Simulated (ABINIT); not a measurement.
# TbTl (Pm-3m) in ABINIT: reference runs

Aim: a first look at TbTl with PBE, on the cell as given.

Everything below comes from runs of ABINIT 10.8.3 (patched build). Logs are shortened: lines on timing, memory, paths and dates and some standing lists are left out, and cuts for length are marked. The log counts tension as positive stress, the text compression.

### Step 1. Starting point

The structure is cubic, space group Pm-3m (No. 221). The conventional cell has a = 3.760 Å, b = 3.760 Å, c = 3.760 Å, α = 90.00°, β = 90.00°, γ = 90.00°. Tl (site symmetry m-3m) has 8 Tb at 3.26 Å as nearest neighbours. Tb (site symmetry m-3m) has 8 Tl at 3.26 Å as nearest neighbours.

### Step 2. Single point, PBE, collinear spin, ferromagnetic start

Input file run.abi:

```
# Pseudopotentials
pp_dirpath "./"
pseudos "Tl.GGA_PBE-JTH.xml, Tb.GGA_PBE-JTH.xml"

# Structure
structure "poscar:POSCAR"
natom 2

# Plane-wave basis
ecut 22.0
pawecutdg 44.0

# k points
kptopt 1
ngkpt 7 7 7
nshiftk 1
shiftk 0.0 0.0 0.0

# Exchange and correlation
ixc 11

# Bands and occupations
nband 25
occopt 3
tsmear 0.00183747

# Spin
nsppol 2
spinat
     0.0000000000     0.0000000000     0.0000000000
     0.0000000000     0.0000000000     6.0000000000

# SCF cycle
nstep 100
tolvrs 1.0e-9

# Output
iomode 3
prtwf 0
prtden 0
prteig 0
prtebands 0
```

Input file POSCAR:

```
TbTl
1.0
    3.7600000000      0.0000000000      0.0000000000
    0.0000000000      3.7600000000      0.0000000000
    0.0000000000      0.0000000000      3.7600000000
Tl Tb
1 1
Direct
    0.5000000000      0.5000000000      0.5000000000  Tl
    0.0000000000      0.0000000000      0.0000000000  Tb
```

Potentials or basis: JTH PAW PBE v2.0.

Started as:

```sh
$ abinit run.abi > log 2>&1
```

run.abo:

```text
.Version 10.8.3 of ABINIT
 Symmetries : space group Pm -3 m (#221); Bravais cP (primitive cubic)
================================================================================
 Values of the parameters that define the memory need of the present run
     intxc =       0    ionmov =       0      iscf =      17    lmnmax =      32
     lnmax =       8     mgfft =      32  mpssoang =       4    mqgrid =    3001
     natom =       2  nloc_mem =       2    nspden =       2   nspinor =       1
    nsppol =       2      nsym =      48    n1xccc =       1    ntypat =       2
    occopt =       3   xclevel =       2
       mpw =        1791          nfft =       32768          nkpt =          20
 PAW method is used; the additional fine FFT grid is defined by:
   mgfftf=        45    nfftf =     91125
================================================================================
================================================================================

--------------------------------------------------------------------------------
------------- Echo of variables that govern the present computation ------------
--------------------------------------------------------------------------------
 -outvars: echo values of preprocessed input variables --------
            acell      1.0000000000E+00  1.0000000000E+00  1.0000000000E+00 Bohr
              amu      2.04383300E+02  1.58925340E+02
             ecut      2.20000000E+01 Hartree
              ixc          11
         kptrlatt        7    0    0      0    7    0      0    0    7
          kptrlen      4.97375916E+01
            natom           2
            nband          25
            ngfft          32      32      32
          ngfftdg          45      45      45
             nkpt          20
           nspden           2
           nsppol           2
            nstep         100
             nsym          48
           ntypat           2
           occopt           3
        pawecutdg      4.40000000E+01 Hartree
         pawxcdev           0
           prtden           0
        prtebands           0
           prteig           0
            prtwf           0
            rprim      7.1053702334E+00  0.0000000000E+00  0.0000000000E+00
                       0.0000000000E+00  7.1053702334E+00  0.0000000000E+00
                       0.0000000000E+00  0.0000000000E+00  7.1053702334E+00
          spgroup         221
           spinat      0.0000000000E+00  0.0000000000E+00  0.0000000000E+00
                       0.0000000000E+00  0.0000000000E+00  6.0000000000E+00
           tolvrs      1.00000000E-09
           tsmear      1.83747000E-03 Hartree
            typat      1  2
           useylm           1
           xangst      1.8800000000E+00  1.8800000000E+00  1.8800000000E+00
                       0.0000000000E+00  0.0000000000E+00  0.0000000000E+00
            xcart      3.5526851167E+00  3.5526851167E+00  3.5526851167E+00
                       0.0000000000E+00  0.0000000000E+00  0.0000000000E+00
             xred      5.0000000000E-01  5.0000000000E-01  5.0000000000E-01
                       0.0000000000E+00  0.0000000000E+00  0.0000000000E+00
            znucl       81.00000   65.00000

================================================================================

 chkinp: Checking input parameters for consistency.

================================================================================
== DATASET  1 ==================================================================

--- !DatasetInfo
iteration_state: {dtset: 1, }
dimensions: {natom: 2, nkpt: 20, mband: 25, nsppol: 2, nspinor: 1, nspden: 2, mpw: 1791, }
cutoff_energies: {ecut:  22.0, pawecutdg:  44.0, }
electrons: {nelect:   3.20000000E+01, charge:   0.00000000E+00, occopt:   3.00000000E+00, tsmear:   1.83747000E-03, }
meta: {optdriver: 0, ionmov: 0, optcell: 0, iscf: 17, paral_kgb: 0, }
...

 Exchange-correlation functional for the present dataset will be:
  GGA: Perdew-Burke-Ernzerhof functional - ixc=11
  J.P.Perdew, K.Burke, M.Ernzerhof, PRL 77, 3865 (1996)

 Real(R)+Recip(G) space primitive vectors, cartesian coordinates (Bohr,Bohr^-1):
 R(1)=  7.1053702  0.0000000  0.0000000  G(1)=  0.1407386  0.0000000  0.0000000
 R(2)=  0.0000000  7.1053702  0.0000000  G(2)=  0.0000000  0.1407386  0.0000000
 R(3)=  0.0000000  0.0000000  7.1053702  G(3)=  0.0000000  0.0000000  0.1407386
 Unit cell volume ucvol=  3.5872375E+02 bohr^3
 Angles (23,13,12)=  9.00000000E+01  9.00000000E+01  9.00000000E+01 degrees

 Coarse grid specifications (used for wave-functions):

 getcut: wavevector=  0.0000  0.0000  0.0000  ngfft=  32  32  32
         ecut(hartree)=     22.000   => boxcut(ratio)=   2.13298
[... 111 lines left out ...]
- [  0.0000E+00,   0.0000E+00,   0.0000E+00, Tb]
cartesian_forces: # hartree/bohr
- [ -0.00000000E+00,  -0.00000000E+00,  -0.00000000E+00, ]
- [ -0.00000000E+00,  -0.00000000E+00,  -0.00000000E+00, ]
force_length_stats: {min:   0.00000000E+00, max:   0.00000000E+00, mean:   0.00000000E+00, }
...

 Integrated electronic and magnetization densities in atomic spheres:
 ------------------------------------------------------------------------------------------------------------
 Radius=ratsph(iatom), smearing ratsm=  0.0000. Diff(up-dn)=approximate z local magnetic moment.
    Atom    Radius    up_density   dn_density  Total(up+dn)  Diff(up-dn)
    1 Tl   2.41560     5.405219     5.415141     10.820360    -0.009923
    2 Tb   2.50266     7.761175     8.862456     16.623632    -1.101281
 ------------------------------------------------------------------------------------------------------------
  Sum:                13.166394    14.277598     27.443992    -1.111204
 Total magnetization (from the atomic spheres):               -1.111204
 Total magnetization (exact up - dn):                         -1.168094

================================================================================

 ----iterations are completed or convergence reached----

 Mean square residual over all n,k,spin=   70.235E-08; max=  46.598E-05
 reduced coordinates (array xred) for    2 atoms
       0.500000000000      0.500000000000      0.500000000000
       0.000000000000      0.000000000000      0.000000000000
 rms dE/dt=  0.0000E+00; max dE/dt=  0.0000E+00; dE/dt below (all hartree)
    1       0.000000000000      0.000000000000      0.000000000000
    2       0.000000000000      0.000000000000      0.000000000000

 cartesian coordinates (angstrom) at end:
    1      1.88000000000000     1.88000000000000     1.88000000000000
    2      0.00000000000000     0.00000000000000     0.00000000000000

[... 7 lines left out ...]
    2     -0.00000000000000    -0.00000000000000    -0.00000000000000
 frms,max,avg= 0.0000000E+00 0.0000000E+00   0.000E+00  0.000E+00  0.000E+00 e/A
 length scales=  1.000000000000  1.000000000000  1.000000000000 bohr
              =  0.529177210544  0.529177210544  0.529177210544 angstroms
 Fermi (or HOMO) energy (hartree) =   0.19735   Average Vxc (hartree)=  -0.37218
 Magnetization (Bohr magneton)=  1.16809388E+00
 Total spin up =  1.54159531E+01   Total spin down =  1.65840469E+01
 Eigenvalues (hartree) for nkpt=  20  k points, SPIN UP:
 kpt#   1, nband= 25, wtk=  0.00292, kpt=  0.0000  0.0000  0.0000 (reduced coord)
  -1.41533   -0.57526   -0.57526   -0.57526   -0.23377   -0.23377   -0.22481   -0.22481
  -0.22481   -0.13050    0.15848    0.18937    0.18937    0.18937    0.21296    0.21296
   0.23817    0.23817    0.23817    0.33423    0.33423    0.33423    0.37364    0.37364
   0.37364
      occupation numbers for kpt#   1
   1.00000    1.00000    1.00000    1.00000    1.00000    1.00000    1.00000    1.00000
   1.00000    1.00000    1.00000    0.98717    0.98717    0.98717    0.00020    0.00020
   0.00000    0.00000    0.00000    0.00000    0.00000    0.00000    0.00000    0.00000
   0.00000
 prteigrs : prtvol=0 or 1, do not print more k-points.

 Eigenvalues (hartree) for nkpt=  20  k points, SPIN DOWN:
 kpt#   1, nband= 25, wtk=  0.00292, kpt=  0.0000  0.0000  0.0000 (reduced coord)
  -1.43420   -0.58915   -0.58915   -0.58915   -0.23401   -0.23401   -0.22496   -0.22496
  -0.22496   -0.13221    0.14470    0.14470    0.14470    0.19420    0.19420    0.19420
   0.20908    0.20922    0.20922    0.33259    0.33259    0.33259    0.36680    0.36680
   0.36680
      occupation numbers for kpt#   1
   1.00000    1.00000    1.00000    1.00000    1.00000    1.00000    1.00000    1.00000
   1.00000    1.00000    1.00000    1.00000    1.00000    0.84738    0.84738    0.84738
   0.00169    0.00156    0.00156    0.00000    0.00000    0.00000    0.00000    0.00000
   0.00000
 prteigrs : prtvol=0 or 1, do not print more k-points.

--- !EnergyTerms
iteration_state     : {dtset: 1, }
comment             : Components of total free energy in Hartree
kinetic             :  1.68059619831390E+01
hartree             :  4.45982371645601E+01
xc                  : -8.13579049043966E+00
Ewald energy        : -1.33696343111308E+02
psp_core            :  1.00024442436842E+01
local_psp           : -1.10433627640673E+02
PAW spherical_terms : -5.24909743739003E-01
internal            : -1.81384027594776E+02
'-kT*entropy'       : -4.64760191837011E-03
total_energy        : -1.81388675196694E+02
total_energy_eV     : -4.93583730142404E+03
...

--- !EnergyTermsDC
iteration_state     : {dtset: 1, }
comment             : '"Double-counting" decomposition of free energy'
band_energy         : -6.77785849828031E+00
Ewald energy        : -1.33696343111308E+02
psp_core            :  1.00024442436842E+01
xc_dc               : -4.28450496332386E+01
PAW spherical_terms : -8.06721953418481E+00
internal            : -1.81384026533328E+02
'-kT*entropy'       : -4.64760191837011E-03
total_energy_dc     : -1.81388674135246E+02
total_energy_dc_eV  : -4.93583727254056E+03
...

--- !EnergyTermsWithPAWCore
iteration_state     : {dtset: 1, }
comment             : 'Components of total free energy, including PAW core contributions'
Total energy        : -3.19551531373937E+04
Total energy DC     : -3.19551531363322E+04
Total energy (eV)   : -8.69544014571091E+05
Total energy DC (eV): -8.69544014542208E+05
...

 Cartesian components of stress tensor (hartree/bohr^3)
  sigma(1 1)= -1.86500725E-04  sigma(3 2)=  0.00000000E+00
  sigma(2 2)= -1.86500725E-04  sigma(3 1)=  0.00000000E+00
  sigma(3 3)= -1.86500725E-04  sigma(2 1)=  0.00000000E+00

-Cartesian components of stress tensor (GPa)         [Pressure=  5.4870E+00 GPa]
- sigma(1 1)= -5.48704076E+00  sigma(3 2)=  0.00000000E+00
- sigma(2 2)= -5.48704076E+00  sigma(3 1)=  0.00000000E+00
- sigma(3 3)= -5.48704076E+00  sigma(2 1)=  0.00000000E+00

== END DATASET(S) ==============================================================
================================================================================

 -outvars: echo values of variables after computation  --------
            acell      1.0000000000E+00  1.0000000000E+00  1.0000000000E+00 Bohr
           etotal     -1.8138867414E+02
            fcart     -0.0000000000E+00 -0.0000000000E+00 -0.0000000000E+00
                      -0.0000000000E+00 -0.0000000000E+00 -0.0000000000E+00
            rprim      7.1053702334E+00  0.0000000000E+00  0.0000000000E+00
                       0.0000000000E+00  7.1053702334E+00  0.0000000000E+00
                       0.0000000000E+00  0.0000000000E+00  7.1053702334E+00
           strten     -1.8650072483E-04 -1.8650072483E-04 -1.8650072483E-04
                       0.0000000000E+00  0.0000000000E+00  0.0000000000E+00
           xangst      1.8800000000E+00  1.8800000000E+00  1.8800000000E+00
                       0.0000000000E+00  0.0000000000E+00  0.0000000000E+00
             xred      5.0000000000E-01  5.0000000000E-01  5.0000000000E-01
                       0.0000000000E+00  0.0000000000E+00  0.0000000000E+00
 Calculation completed.
```

Run time: 2.3 min. Hardware: 1 thread of Intel Xeon 6975P-C (Granite Rapids), shared host; peak memory 0.19 GiB.

Results:

| Property | Result |
| --- | --- |
| Free energy | -4935.8373 eV |
| Pressure | 5.5 GPa |
| Band gap on the k mesh | none (metal or under the smearing width) |
| Net moment | -1.17 μB per cell |
| Site moments | Tl -0.01; Tb -1.10 μB |
| Valence electrons inside the program's atomic spheres | Tl 10.82; Tb 16.62 |

Levels at points of the mesh, in eV from the Fermi level:
Spin up:
```csv
k point,band 11,band 12,band 13,band 14,band 15,band 16,band 17,band 18,band 19,band 20
"(0.00, 0.00, 0.00)",-1.06,-0.22,-0.22,-0.22,0.42,0.42,1.11,1.11,1.11,3.72
```
Spin down:
```
           k point  band 13  band 14  band 15  band 16  band 17  band 18  band 19  band 20  band 21  band 22
(0.00, 0.00, 0.00)    -1.43    -0.09    -0.09    -0.09     0.32     0.32     0.32     3.68     3.68     3.68
```

Caveat: the magnetic or orbital state may not be the lowest; the moment fell far below its start of 6 μB, so a state of higher moment may lie lower in energy; without U or exact exchange the f levels are misplaced, which can close gaps and shift moments and volumes. The state reached can hang on the start; a lower one may exist.
